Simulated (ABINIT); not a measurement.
Runs of ABINIT 10.8.3 (patched build) on YbS. It takes space group Fm-3m (No. 225, cubic). Conventional cell: a = 5.677 Å, b = 5.677 Å, c = 5.677 Å, α = 90.00°, β = 90.00°, γ = 90.00°. Yb (site symmetry m-3m) is surrounded by 6 S at 2.84 Å. S (site symmetry m-3m) is surrounded by 6 Yb at 2.84 Å. 

```csv
task,level,U,cell,k mesh,cutoff (eV),double counting (usepawu),stop of the response cycle (tolvrs),acoustic sum rule (asr),fine-grid cutoff,other keys,gap on the mesh (eV),pressure (GPa),moment (μB)
phonons,PBE+U,"Yb f U = 7 eV, J = 0.7 eV",as given,"4 × 4 × 4, with 4 shifts",544,1,1e-08,1,1088.46 eV,-,-,1.9,0.00
single point,PBE+U,"Yb f U = 7 eV, J = 0.7 eV",as given,6 × 6 × 6,544,1,-,-,1088.46 eV,-,(a),2.0,0.00
phonons,revPBE,-,volume scaled by 0.96,"4 × 4 × 4, with 4 shifts",408,-,1e-07,1,816.342 eV,"several, not listed",-,-,0.00
single point,revPBE,-,cell squeezed,6 × 6 × 6,408,-,-,-,816.342 eV,-,none,-,0.00
```

Alike in all rows: potentials or basis JTH PAW PBE v2.0; spin collinear, ferromagnetic start; smearing fermi-dirac 0.05 eV.

Fill in the values left out.

(a) 0.41.

Caveats: spin-orbit coupling is left out, which moves the levels of the heavy elements; the mesh is coarse for a metal's response (some runs); small starting moments can end in a higher magnetic state in this program (some runs); the PAW data sets were made with another functional, which shifts forces and pressure a little (some runs); without U or exact exchange the f levels are misplaced, which can close gaps and shift moments and volumes (some runs).

A k mesh can miss the band edges, and the runs leave out spin-orbit coupling on Yb.

A gap of «none» marks a metal or a gap under the smearing width.

Wall time of the runs: revPBE single point (2 atoms), 78 s; PBE+U single point (2 atoms), 1.7 min; revPBE phonon run, 6.9 min; PBE+U phonon run, 8.2 min. They ran on one thread of Arm Neoverse V1. Each time covers all that its run computed. The hosts were shared with other jobs, which can slow a run.
